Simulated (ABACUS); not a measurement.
## ScAl under changes of volume

One of the cells (19.142 Å³/atom); the others are scaled copies at fixed shape and fractional positions:

```
Sc Al
1.0
     3.37035    0.00000    0.00000
     0.00000    3.37035    0.00000
     0.00000    0.00000    3.37035
Sc Al
1 1
Direct
  0.50000 0.50000 0.50000
  0.00000 0.00000 0.00000
```

The cell comes from a database or a generator and needn't be the stable form of this composition.

| Item | Value |
| --- | --- |
| Program | ABACUS 3.10.1 |
| Functional | PBE |
| Potentials or basis | PseudoDojo NC SR 0.4.1 PBE standard |
| Cutoff | 1361 eV |
| Density cutoff | 5442 eV |
| Basis | DZP LCAO (the cutoffs set its grid) |
| k mesh | 8 × 8 × 8 |
| Occupations | fermi-dirac, width 0.05 eV |
| Spin | no spin polarisation |

```csv
volume (Å³/atom),energy over the lowest point (meV/atom),pressure (GPa)
17.994,?,?
18.377,14.49,4.7
18.759,5.60,2.9
19.142,0.91,1.2
19.525,0.00,-0.3
19.908,2.54,-1.7
20.291,8.22,-2.9
```

Q: What does the run at 17.994 Å³/atom give?

A: Energy over the lowest point 27.97 meV/atom; pressure 6.7 GPa.

Worked out: A Birch-Murnaghan fit of order 3 (a polynomial in V^(-2/3)) to the other rows has its minimum at 19.43 Å³/atom with B0 = V·E''(V) = 75 GPa and B' = 4.0. It gives 28.02 meV/atom at 17.994 Å³/atom, against the run's 27.97, and -dE/dV = 6.7 GPa, against 6.7.

Energies are extrapolated to zero smearing.

Caveats: the atomic orbitals were generated for these runs and aren't a published set; the basis of atomic orbitals isn't converged, which shifts pressures, moduli and gaps.

Cost: 7 timed runs behind this (PBE equation of state; inputs of 2 atoms) took 4.6 to 6.5 s of wall time each (median 5.7 s), on 4 MPI ranks of Intel Xeon at 2.8 GHz (Skylake/Cascade Lake). Launch command: `OMP_NUM_THREADS=1 mpirun -np 4 abacus > log`. The hosts were shared with other jobs, which can slow a run.
